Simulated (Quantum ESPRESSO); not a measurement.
MoPt:

```xyz
2
Lattice="2.8215 0.0000 0.0000 -1.4107 2.4435 0.0000 0.0000 0.0000 4.5271" Properties=species:S:1:pos:R:3 pbc="T T T"
Pt    0.0000    1.6290    2.2635
Mo    1.4107    0.8145    0.0000
```

The cell comes from a database or a generator and needn't be the stable form of this composition.

```yaml
Program: Quantum ESPRESSO 7.5
Task: phonons
Functional: PBE
Potentials_or_basis: GBRV 1.5 PBE
Cutoff: 612 eV
Density_cutoff: 4898 eV
k_mesh: 9 × 9 × 5
Occupations: cold, width 0.2 eV
Spin: no spin polarisation
Target_pressure: 20 GPa
Mixing_beta: 0.5
Most_SCF_iterations: 120
SCF_threshold: 4e-10 Ry
```

The cell and the atoms were relaxed first at 20 GPa, to 14.49 Å³/atom (a = 2.748 Å, b = 2.748 Å, c = 4.431 Å, α = 90.00°, β = 90.00°, γ = 120.00°), and the response was taken there.

```cif
data_structure
_symmetry_space_group_name_H-M 'P 1'
_symmetry_Int_Tables_number 1
_cell_length_a 2.7483
_cell_length_b 2.7483
_cell_length_c 4.4305
_cell_angle_alpha 90.000
_cell_angle_beta 90.000
_cell_angle_gamma 120.000
_cell_volume 28.98
loop_
_atom_site_label
_atom_site_type_symbol
_atom_site_fract_x
_atom_site_fract_y
_atom_site_fract_z
_atom_site_occupancy
Pt1 Pt 0.33333 0.66667 0.50000 1
Mo1 Mo 0.66667 0.33333 0.00000 1
```

Which optical modes does the crystal have at the zone centre, and which show in infrared and Raman spectra?

The optical modes are E' + A''2. Infrared active: E' + A''2. Raman active: E'.

Optical modes at Γ, degenerate ones joined:
| cm⁻¹ | components | symmetry | active in |
| --- | --- | --- | --- |
| 164 | 2 | E' | IR and Raman |
| 244 | 1 | A''2 | IR |

Caveat: the mesh is thin for the phonons of a metal; the cell is more than 3 GPa from zero pressure, which shifts response properties.

Run time: the PBE phonon run behind this took 5.3 min of wall time on one thread of Arm Neoverse V2. The host was shared with other jobs.
